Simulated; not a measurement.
Run this with the program through its Python package and show what comes out.

Script `run_partial.py`:
```python
"""Densities of the top valence and bottom conduction bands of AgI."""

import itertools

import dft
import numpy as np

crystal = (
    dft.Lattice.fcc(5.857)
    .space_group(225)
    .atom("Ag", [0.5, 0.0, 0.0])
    .atom("I", [0.0, 0.0, 0.0])
    .primitive()
)

setup = (
    crystal.calculation()
    .functional("lda")
    .pseudopotentials("paw")
    .kpoints(5, 5, 5)  # the mesh must be finer for metals
    .occupations("fixed")
    .band_densities([("v2", "v1"), ("c1", "c2")])
)
planned = setup.session().plan(threads=1)
facts = planned.describe()
print("plan:", facts["n_bands"], "bands,", len(facts["kpoints_frac"]), "k-points, plane waves", facts["n_pw_range"], "grid", facts["fft_dense"])
result = planned.execute()
data = result.report
# share of each window within a sphere about each atom, summed on the grid
cell = np.asarray(result.lattice.cell_ang)
for names, window in zip([("v2", "v1"), ("c1", "c2")], result.band_densities().windows):
    density = window.outcome.density
    rho = density.channels[0].density_e_per_ang3
    axes = density.fft_grid_basis @ cell
    points = np.stack(np.meshgrid(*(np.arange(n) / n for n in rho.shape), indexing="ij"), axis=-1)
    print("bands", names, "electrons", np.round(window.outcome.n_electrons, 3), "peak", round(float(rho.max()), 3), "e/A^3")
    for index, site in enumerate(result.lattice.sites):
        offset = points - np.asarray(site.position_ang) @ np.linalg.inv(axes)
        offset -= np.round(offset)
        distance = np.min([np.linalg.norm((offset + image) @ axes, axis=-1) for image in itertools.product((-1, 0, 1), repeat=3)], axis=0)
        print(f"   {index} {site.symbol:2s} {100 * rho[distance < 1.0].sum() / rho.sum():5.1f} % within 1.0 A")
```

```console
$ python run_partial.py
DeckWarning: basis.ecutwfc = 420 eV, auto-derived from the records' recommended cutoffs: set by Ag (normal level)
plan: 22 bands, 10 k-points, plane waves [941, 990] grid [30, 30, 30]
bands ('v2', 'v1') electrons [4.] peak 1.529 e/A^3
   0 Ag  34.3 % within 1.0 A
   1 I   18.8 % within 1.0 A
bands ('c1', 'c2') electrons [4.] peak 0.709 e/A^3
   0 Ag  11.4 % within 1.0 A
   1 I   11.8 % within 1.0 A
```
(Warnings from the package without file and line.)

Notes:
- This is a high-temperature or high-pressure form, not the ambient phase.
- The starting cell is as deposited in a crystallographic database; the results hold for this polymorph, which needn't be the stable one.
- The windows are summed over all k-points with every state counted as full, the empty ones too; where a window cuts a degenerate level its bands share the weight. Values near the nuclei depend on the potentials. Spheres that overlap count density twice, so shares are no populations.
- It ran for 1.3 s on 1 thread of Intel(R) Xeon(R) Platinum 8488C (Sapphire Rapids), on a shared host, peak memory 0.38 GiB.
